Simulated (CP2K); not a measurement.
Crystal: NiO.

```
CELL_PARAMETERS angstrom
2.95756 0.00000 0.00000
1.47878 2.56132 0.00000
1.47878 0.85377 2.41484
ATOMIC_POSITIONS crystal
Ni 0.00000 0.00000 0.00000
O 0.50000 0.50000 0.50000
```

Base run:

- Program: CP2K 2026.2
- Functional: PBE
- Potentials or basis: GTH_POTENTIALS Ni GTH-PBE-q18; POTENTIAL_UZH O GTH-PBE-q6; TZVP-MOLOPT-SR-GTH, TZVP-MOLOPT-PBE-GTH basis
- Density cutoff: 13606 eV
- k mesh: 11 × 11 × 11
- Occupations: fermi-dirac, width 0.05 eV
- Spin: collinear spin, ferromagnetic start
- Starting moments: [2.0, 0.0] μB

Its results: pressure 7.3 GPa; site moments Ni +1.63; O +0.30 μB.

Q: After a change of settings the same cell gave: pressure 15.9 GPa; site moments Ni +1.63; O +0.31 μB. Which change was it?
A. functional from PBE to BLYP
B. functional from PBE to HLE16
C. functional from PBE to LDA

A: A.

BLYP binds less tightly than PBE, so the same cell stands under more pressure.

Caveats: the basis of atomic orbitals isn't converged, which shifts pressures, moduli and gaps; a cell with one magnetic atom can't hold antiferromagnetic order, which such compounds often take; the potentials were made for another functional, which shifts forces and pressure (some runs).

Time and hardware: 4 timed runs behind this (inputs of 2 atoms) took 3.6 to 9.4 min of wall time each, on one thread of Arm Neoverse V2. Launch command: `OMP_NUM_THREADS=1 cp2k.psmp -i nio_charges.inp -o nio_charges.out`. The hosts were shared with other jobs, which can slow a run.
